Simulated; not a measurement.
Input of a run:

The input input.yaml:

```yaml
crystal:
  lattice:
    - [0.0, 2.75, 2.75]
    - [2.75, 0.0, 2.75]
    - [2.75, 2.75, 0.0]
  atoms:
    - { symbol: Ba, position: [0.0, 0.0, 0.0] }
    - { symbol: O, position: [0.5, 0.5, 0.5] }
hamiltonian:
  xc: pbe
  pseudopotentials: { kind: paw }
kpoints:
  mp_grid: { grid: [8, 8, 8] }
scf:
  occupations: { method: gaussian, width: 0.023 }
output:
  forces: true
  stress: true
  eigenvalues: true
```

Potentials or basis: built-in PAW.

Run with:

```console
$ dft run input.yaml --threads 2 --pin off --max-ram 5632MiB --backend cpu --events-out ev --progress --plain --runs-dir out
```

(1) Estimate the band gap on the k mesh.

(2) What does it give for the pressure?

## Answers

(1) 1.97 eV, direct.

(2) 3.0 GPa.

Caveat: spin-orbit coupling is left out, which moves the levels of the heavy elements.

The PBE single point behind this (2 atoms in its input) took 0.42 s (wall time) on 2 threads of Intel Xeon 6975P-C (Granite Rapids), with a peak memory of 0.36 GiB. The host was shared, and the program was a development build.
